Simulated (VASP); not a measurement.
# FeNi (Tetrataenite) (P4/mmm) in VASP: further runs

The runs below take FeNi (Tetrataenite) through single point, with PBE.

Everything below comes from runs of VASP 6.6.1. Logs are shortened: lines on timing, memory, paths and dates and some standing lists are left out, and cuts for length are marked.

### Step 1. The crystal as given

The structure is tetragonal, space group P4/mmm (No. 123). The conventional cell has a = 2.533 Å, b = 2.533 Å, c = 3.582 Å, α = 90.00°, β = 90.00°, γ = 90.00°. Ni (site symmetry 4/mmm) has 8 Fe at 2.53 Å and 4 Ni at 2.53 Å as nearest neighbours. Fe (site symmetry 4/mmm) is surrounded by 8 Ni at 2.53 Å and 4 Fe at 2.53 Å.

### Step 2. Single point, PBE, collinear spin, ferromagnetic start

File INCAR:

```
SYSTEM = FeNi
PREC = Accurate
ENCUT = 520
EDIFF = 1E-6
ISMEAR = 0
SIGMA = 0.15
LREAL = .False.
LASPH = .True.
NELM = 100
ALGO = Normal
ISIF = 2
LWAVE = .False.
LCHARG = .False.
ISPIN = 2
MAGMOM = 1 3
LORBIT = 11
LMAXMIX = 4
GGA = PE
NBANDS = 20
ADDGRID = .False.
```

File KPOINTS:

```
Automatic mesh
0
Gamma
  16 16 11
  0 0 0
```

File POSCAR:

```
FeNi
1.0
    2.5330000000      0.0000000000      0.0000000000
    0.0000000000      2.5330000000      0.0000000000
    0.0000000000      0.0000000000      3.5820000000
Ni Fe
1 1
Direct
    0.5339710000      0.5117440000      0.5320560000
   -0.0338950000     -0.0032900000      0.0206200000
```

Potentials or basis: VASP PAW PBE potentials, release 64 (Ni, Fe).

Started as:

```sh
> cat potpaw_PBE.64/Ni/POTCAR potpaw_PBE.64/Fe/POTCAR > POTCAR
> mpirun -np 1 vasp_std > vasp.out
```

OUTCAR:

```text
SYSTEM = FeNi
   PREC = Accurate
   ENCUT = 520
   EDIFF = 1E-6
   ISMEAR = 0
   LREAL = .False.
   LASPH = .True.
   NELM = 100
   ISIF = 2
   ISPIN = 2
   LORBIT = 11
   GGA = PE

 Found   1410 irreducible k-points:

 Following reciprocal coordinates:
            Coordinates               Weight
  0.000000  0.000000  0.000000      1.000000
  0.062500  0.000000  0.000000      2.000000
  0.000000  0.062500  0.000000      2.000000
  0.125000  0.000000  0.000000      2.000000
  0.000000  0.125000  0.000000      2.000000
  0.187500  0.000000  0.000000      2.000000
   k-points           NKPTS =   1410   k-points in BZ     NKDIM =   1410   number of bands    NBANDS=     20
   number of dos      NEDOS =    301   number of ions     NIONS =      2
   total plane-waves  NPLWV =  11200
   dimension x,y,z NGX =    20 NGY =   20 NGZ =   28
   dimension x,y,z NGXF=    40 NGYF=   40 NGZF=   56
   ions per type =               1   1
   NGX,Y,Z   is equivalent  to a cutoff of  13.13, 13.13, 13.00 a.u.
   NGXF,Y,Z  is equivalent  to a cutoff of  26.25, 26.25, 25.99 a.u.
 SYSTEM =  FeNi
   PREC   = accura    normal or accurate (medium, high low for compatibility)
   ISTART =      0    job   : 0-new  1-cont  2-samecut
   ICHARG =      2    charge: 1-file 2-atom 10-const
   ISPIN  =      2    spin polarized calculation?
   LNONCOLLINEAR =      F non collinear calculations
   LSORBIT =      F    spin-orbit coupling
   LASPH  =      T    aspherical Exc in radial PAW
   ENCUT  =  520.0 eV  38.22 Ry    6.18 a.u.   4.71  4.71  6.66*2*pi/ulx,y,z
   NELM   =    100;   NELMIN=  2; NELMDL= -5     # of ELM steps
   EDIFF  = 0.1E-05   stopping-criterion for ELM
[... 12 lines left out ...]
   EMIN   =  10.00;   EMAX   =-10.00  energy-range for DOS
   EFERMI =   0.00;   METHOD = LEGACY
   ISMEAR =     0;   SIGMA  =   0.15  broadening in eV -4-tet -1-fermi 0-gaus
   EFERMI_NEDOS =   21; number of points for ismear=-14 and -15
   IALGO  =     38    algorithm
[... 12 lines left out ...]
   LRPA    =     F    only Hartree local field effects (RPA)
 spin polarized calculation
 Gauss-broadening in eV      SIGMA  =   0.15
  energy-cutoff  :      520.00
  volume of cell :       22.98
 maximum number of plane-waves:       637
   NGX =  9   NGY =  9   NGZ = 13

 number of electron      17.9999999 magnetization       3.2792499

 Free energy of the ion-electron system (eV)
  ---------------------------------------------------
  ext. energy  EPLUGINS =         0.00000000
  ---------------------------------------------------
  free energy    TOTEN  =       -13.77662741 eV

  energy without entropy =      -13.76154299  energy(sigma->0) =      -13.76908520

 E-fermi :   7.3601     XC(G=0): -12.9811

 val. band max:        7.3596362836   @ k =   0.1875  -0.2500   0.0909
 cond. band min:       7.3601908481   @ k =  -0.1875   0.1250  -0.4545
 fundamental gap:      0.0005545645
 Fermi energy:         7.3601227175

 spin component 1

 k-point     1 :       0.0000    0.0000    0.0000
  band No.  band energies     occupation
      1      -1.3443      1.00000
      2       2.3741      1.00000
      3       3.0486      1.00000
      4       4.7585      1.00000
      5       4.7837      1.00000
      6       4.8932      1.00000
[... 12 lines left out ...]
     19      33.9227      0.00000
     20      33.9709      0.00000

 k-point     2 :       0.0625    0.0000    0.0000
  band No.  band energies     occupation
      1      -1.2449      1.00000
      2       2.4240      1.00000
      3       3.0863      1.00000
      4       4.7760      1.00000
      5       4.8071      1.00000
      6       4.8727      1.00000
[... 12 lines left out ...]
     19      33.0619      0.00000
     20      33.2166      0.00000
[... 51 lines left out ...]
      3       3.1823      1.00000
      4       4.6372      1.00000
      5       4.8688      1.00000
      6       4.9549      1.00000
[... 12 lines left out ...]
     19      32.1857      0.00000
     20      32.8129      0.00000

 k-point     6 :       0.1875    0.0000    0.0000
  band No.  band energies     occupation
      1      -0.4740      1.00000
      2       2.7772      1.00000
      3       3.3617      1.00000
      4       4.6104      1.00000
      5       4.9332      1.00000
      6       5.0124      1.00000
[... 12 lines left out ...]
     19      32.8280      0.00000
     20      34.9037      0.00000

 [... further k-points ...]

 Fermi energy:         7.3601227175

 spin component 2

 k-point     1 :       0.0000    0.0000    0.0000
  band No.  band energies     occupation
      1      -1.2626      1.00000
      2       3.5215      1.00000
      3       4.2305      1.00000
      4       5.9939      1.00000
      5       6.1008      1.00000
      6       6.4423      1.00000
[... 12 lines left out ...]
     19      34.2021      0.00000
     20      34.2097      0.00000

 k-point     2 :       0.0625    0.0000    0.0000
  band No.  band energies     occupation
      1      -1.1629      1.00000
      2       3.5755      1.00000
      3       4.2641      1.00000
      4       6.0074      1.00000
      5       6.0585      1.00000
      6       6.4784      1.00000
[... 12 lines left out ...]
     19      33.2973      0.00000
     20      33.5263      0.00000
[... 51 lines left out ...]
      3       4.3493      1.00000
      4       5.8257      1.00000
      5       6.1510      1.00000
      6       6.5236      1.00000
[... 12 lines left out ...]
     19      32.5911      0.00000
     20      33.0285      0.00000

 k-point     6 :       0.1875    0.0000    0.0000
  band No.  band energies     occupation
      1      -0.3862      1.00000
      2       3.9630      1.00000
      3       4.4960      1.00000
      4       5.7220      1.00000
      5       6.1408      1.00000
      6       6.6509      1.00000
[... 12 lines left out ...]
     19      32.9105      0.00000
     20      35.2325      0.00000

 [... further k-points ...]
[... 5 lines left out ...]
  --------------------------------------------------------------------------------------
  -------------------------------------------------------------------------------------
  Total       -0.3505318     -0.2641027      0.0920512      0.0298052      0.0333159      0.1418750
  in kB      -24.4366733    -18.4114304      6.4171755      2.0778173      2.3225536      9.8905491
  external PRESSURE =     -12.1436427 kB  Pullay stress =       0.0000000 kB

 VOLUME and BASIS-vectors are now :
 -----------------------------------------------------------------------------
  energy-cutoff  :      520.00
  volume of cell :       22.98
      direct lattice vectors                 reciprocal lattice vectors
     2.533000000  0.000000000  0.000000000     0.394788788  0.000000000  0.000000000
     0.000000000  2.533000000  0.000000000     0.000000000  0.394788788  0.000000000
     0.000000000  0.000000000  3.582000000     0.000000000  0.000000000  0.279173646

 POSITION                                       TOTAL-FORCE (eV/Angst)
 -----------------------------------------------------------------------------------
      1.35255      1.29625      1.90582        -0.699747     -0.160573     -0.358103
      2.44714      2.52467      0.07386         0.699747      0.160573      0.358103
 -----------------------------------------------------------------------------------
    total drift:                               -0.000447     -0.000144      0.000701

  FREE ENERGIE OF THE ION-ELECTRON SYSTEM (eV)
  ---------------------------------------------------
  free  energy   TOTEN  =       -13.7766274068 eV

  energy  without entropy=      -13.7615429871  energy(sigma->0) =      -13.76908520

 total charge

# of ion       s       p       d       tot
------------------------------------------
    1        0.510   0.515   8.311   9.336
    2        0.469   0.490   6.182   7.140
--------------------------------------------------
tot          0.980   1.005  14.492  16.476

 magnetization (x)

# of ion       s       p       d       tot
------------------------------------------
    1       -0.028  -0.064   0.726   0.634
    2        0.000  -0.023   2.681   2.658
--------------------------------------------------
tot         -0.028  -0.087   3.407   3.292
```

OSZICAR:

```text
N       E                     dE             d eps       ncg     rms          rms(c)
DAV:   1     0.887631022667E+02    0.88763E+02   -0.79761E+03119460   0.120E+03
DAV:   2    -0.110601420942E+02   -0.99823E+02   -0.89879E+02114072   0.220E+02
DAV:   3    -0.157039561037E+02   -0.46438E+01   -0.44448E+01126476   0.578E+01
DAV:   4    -0.157530045751E+02   -0.49048E-01   -0.49017E-01126948   0.551E+00
DAV:   5    -0.157541662300E+02   -0.11617E-02   -0.11616E-02125992   0.846E-01    0.147E+01
DAV:   6    -0.142073128673E+02    0.15469E+01   -0.79082E+00124716   0.574E+01    0.955E+00
DAV:   7    -0.141320541236E+02    0.75259E-01   -0.23696E+00137004   0.366E+01    0.922E+00
DAV:   8    -0.138270282368E+02    0.30503E+00   -0.13201E+00145676   0.287E+01    0.454E+00
DAV:   9    -0.137875589480E+02    0.39469E-01   -0.95724E-02172220   0.700E+00    0.175E+00
DAV:  10    -0.137767118925E+02    0.10847E-01   -0.10131E-02180376   0.193E+00    0.509E-01
DAV:  11    -0.137766293611E+02    0.82531E-04   -0.11149E-03153968   0.417E-01    0.162E-01
DAV:  12    -0.137766341172E+02   -0.47561E-05   -0.15386E-04159220   0.319E-01    0.743E-02
DAV:  13    -0.137766246059E+02    0.95113E-05   -0.23531E-05171732   0.946E-02    0.294E-02
DAV:  14    -0.137766270145E+02   -0.24085E-05   -0.32562E-06106492   0.246E-02    0.873E-03
DAV:  15    -0.137766274068E+02   -0.39228E-06   -0.96552E-07 63652   0.164E-02
   1 F= -.13776627E+02 E0= -.13769085E+02  d E =-.150844E-01  mag=     3.2793
```

It took 9.1 min on 1 thread of Intel Xeon 6975P-C (Granite Rapids), shared host; peak memory 1 GiB.

These settings aren't checked as converged: the numbers below hold their error.

Results:

```yaml
Free_energy: -13.7766 eV
Pressure: -1.2 GPa
Largest_force: 0.802 eV/Å
Band_gap_on_the_k_mesh: none (metal or under the smearing width)
Net_moment: 3.28 μB per cell
Site_moments: Ni +0.63; Fe +2.66 μB
Valence_electrons_inside_the_program's_atomic_spheres: Ni 9.34; Fe 7.14
```

### Step 3. Single point, PBE, collinear spin, ferromagnetic start

Edit INCAR of step 2 so:

```diff
@@ -1,3 +1,3 @@
 SYSTEM = FeNi
-PREC = Accurate
+PREC = Low
 ENCUT = 520
```

KPOINTS is that of step 2.

File POSCAR:

```
FeNi
1.0
    2.5330000000      0.0000000000      0.0000000000
    0.0000000000      2.5330000000      0.0000000000
    0.0000000000      0.0000000000      3.5820000000
Ni Fe
1 1
Direct
    0.5000000000      0.5000000000      0.5000000000
    0.0000000000      0.0000000000      0.0000000000
```

Potentials or basis: VASP PAW PBE potentials, release 64 (Ni, Fe).

Started as:

```sh
> cat potpaw_PBE.64/Ni/POTCAR potpaw_PBE.64/Fe/POTCAR > POTCAR
> mpirun -np 1 vasp_std > vasp.out
```

Wall time 57 s (1 thread of Intel Xeon 6975P-C (Granite Rapids), shared host); peak memory 0.27 GiB.

These settings aren't checked as converged: the numbers below hold their error.

What came out:

* Free energy: -13.8517 eV
* Pressure: -2.2 GPa
* Band gap on the k mesh: none (metal or under the smearing width)
* Net moment: 3.28 μB per cell
* Site moments: Ni +0.63; Fe +2.67 μB
* Valence electrons inside the program's atomic spheres: Ni 9.32; Fe 7.13

### Step 4. For comparison

An earlier run on the cell as given: functional PBE; potentials or basis VASP PAW PBE potentials, release 64 (Ni, Fe); cutoff 520 eV; k mesh 10 × 10 × 8; occupations fermi-dirac, width 0.05 eV; collinear spin, ferromagnetic start; starting moments [1.0, 3.0] μB.

* Pressure: -2.6 GPa
* Band gap on the k mesh: none (metal or under the smearing width)
* Net moment: 3.31 μB per cell
* Site moments: Ni +0.64; Fe +2.69 μB
* Valence electrons inside the program's atomic spheres: Ni 9.32; Fe 7.12
